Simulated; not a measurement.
Method: DFT PBE, scalar-relativistic, plane waves, PAW.

Settings: cutoff 420 eV, Γ-centred mesh 10×10×10 on the computed 2-atom cell, Gaussian smearing of 0.10 eV; no spin polarisation.

Structure with the computed forces (eV/Å) in the last three columns:

```xyz
2
Lattice="3.9249 -0.0142 -0.0142 -0.0142 3.9233 -0.1586 -0.0142 -0.1586 3.9233" Properties=species:S:1:pos:R:3:forces:R:3 pbc="T T T" pressure_GPa=1.05
Ca    0.0000    0.0218   -0.0218    0.0000   -0.0770    0.0770
Mg    1.9482    1.8534    1.8971    0.0000    0.0770   -0.0770
```

Stress tensor (GPa, compression positive):

```
1.35 0.25 0.25
0.25 0.89 2.13
0.25 2.13 0.89
```

Run time: the PBE single point behind this (2 atoms in its input) took 11 s on one thread (processor not recorded). The program was a development build.
